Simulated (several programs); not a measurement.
Many methods on one cell: CaAlSiH (P3m1)

A 4-atom cell of CaAlSiH (P3m1) from a materials database, relaxed with r2SCAN in the unnamed code, was computed with several methods. It is trigonal, P3m1 (No. 156); a = 4.128 Å, c = 4.724 Å in the conventional setting, 17.43 Å³ an atom. Ca is surrounded by 3 H at 2.42 Å and 6 Si at 3.14–3.58 Å; Al is surrounded by 1 H at 1.73 Å and 3 Si at 2.44 Å; Si is surrounded by 3 Al at 2.44 Å and 6 Ca at 3.14–3.58 Å; H is surrounded by 1 Al at 1.73 Å and 3 Ca at 2.42 Å. The values are computed, spin-unpolarised, and not measurements.

```
CELL_PARAMETERS angstrom
4.12785 0.00000 0.00000
-2.06392 3.57482 0.00000
0.00000 0.00000 4.72417
ATOMIC_POSITIONS crystal
Ca 0.00000 0.00000 0.99794
Al 0.66667 0.33333 0.45568
Si 0.33333 0.66667 0.56421
H 0.66667 0.33333 0.08887
```

Gaps and times are for a single point on this cell; volume and bulk modulus come from each method's own relaxation or energy curve at fixed shape, which is too stiff where a cell has free coordinates or axes. Times are rough, from shared hosts (Arm Neoverse N1; Arm Neoverse V1), and each method has its own mesh and cell size. A dagger marks a closed or tiny gap in a crystal that DFT finds insulating: a failure of the method or a wrong SCF state. A double dagger marks a value from a curve with shape and coordinates held. A star marks a curve whose lowest point is an end point. PM7 (MOPAC) treats a cluster of cells at its zone centre, which samples few k points: where these miss a band edge, the gap comes out too large for that reason alone. Gaps from k meshes are read at a limited set of points (mesh, symmetry points, PBE's band edges), so each method's own least gap may be somewhat smaller. xTB and the PM methods were fitted mostly to molecules, and can miss a solid's gap by electronvolts. Minimal bases can be far off for gaps. Times of the plane-wave ladder aren't listed, since it ran on unlike processors and cards. GLLB-SC's gap includes the derivative discontinuity. G0W0 is at finite bands, cutoff and mesh. d marks a direct gap, i an indirect one (no mark: not told apart), a dash a value that wasn't computed or didn't pass its checks.

| method | kind | gap (eV) | own volume (Å³/atom) | bulk modulus (GPa) | atoms computed | processor time |
| --- | --- | --- | --- | --- | --- | --- |
| PBEsol | semilocal | – | 16.72 | – | 4 | – |
| light PBE (260 eV and a coarse mesh) | light plane-wave | 0.40 i | 17.61‡ | 66‡ | 4 | 1.6 s |
| PBE/SZV (CP2K) | small basis | overlap 0.08† | 18.99*‡ | 62*‡ | 4 | – |
| PBE | semilocal | 0.39 i | 17.44 | 64‡ | 4 | – |
| LDA | semilocal | 0.26 i | 16.11 | – | 4 | – |
| PBE/DZVP (CP2K) | small basis | 0.31 i | 17.56‡ | 64‡ | 4 | – |
| r2SCAN | semilocal | 0.63 i | 17.43 | 68‡ | 4 | – |
| GLLB-SC (GPAW) | model potential | 1.27 | – | – | 4 | – |
| PM7 (MOPAC) | semi-empirical | 4.01 | – | – | cluster | – |
| PBE/single zeta (GPAW) | small basis | 0.67 i | – | – | 4 | – |
| LC-ωPBE | hybrid | 4.79 i | – | – | 4 | – |
| PBE0 | hybrid | 1.50 i | – | – | 4 | – |
| HSE06 | hybrid | 0.88 i | 17.40 | – | 4 | – |
| DDH-PBE0 | hybrid | 0.69 i | – | – | 4 | – |
| r2SCAN0 | hybrid | 1.65 i | – | – | 4 | – |
| G0W0@PBE (140 eV screening cutoff) | many-body | 0.96 | – | – | 4 | – |
| G0W0@LDA (140 eV screening cutoff) | many-body | 0.91 | – | – | 4 | – |
| G0W0@r2SCAN (140 eV screening cutoff) | many-body | 1.12 | – | – | 4 | – |
| G0W0@HSE06 (140 eV screening cutoff) | many-body | 1.21 | – | – | 4 | – |

Against HSE06 (0.88 eV) and with closed or daggered gaps left aside, the nearest gap at the points sampled is that of G0W0@LDA (140 eV screening cutoff) (+0.03 eV) and the farthest that of LC-ωPBE (+3.91 eV). HSE06 is only a yardstick of convenience, and nearness to it can be luck.

Volumes against r2SCAN's: PBEsol -4.0 %, PBE +0.1 %, LDA -7.6 %, HSE06 -0.2 %.

Runs without a result: GFN1-xTB (tblite) (single point), GFN2-xTB (tblite) (single point).
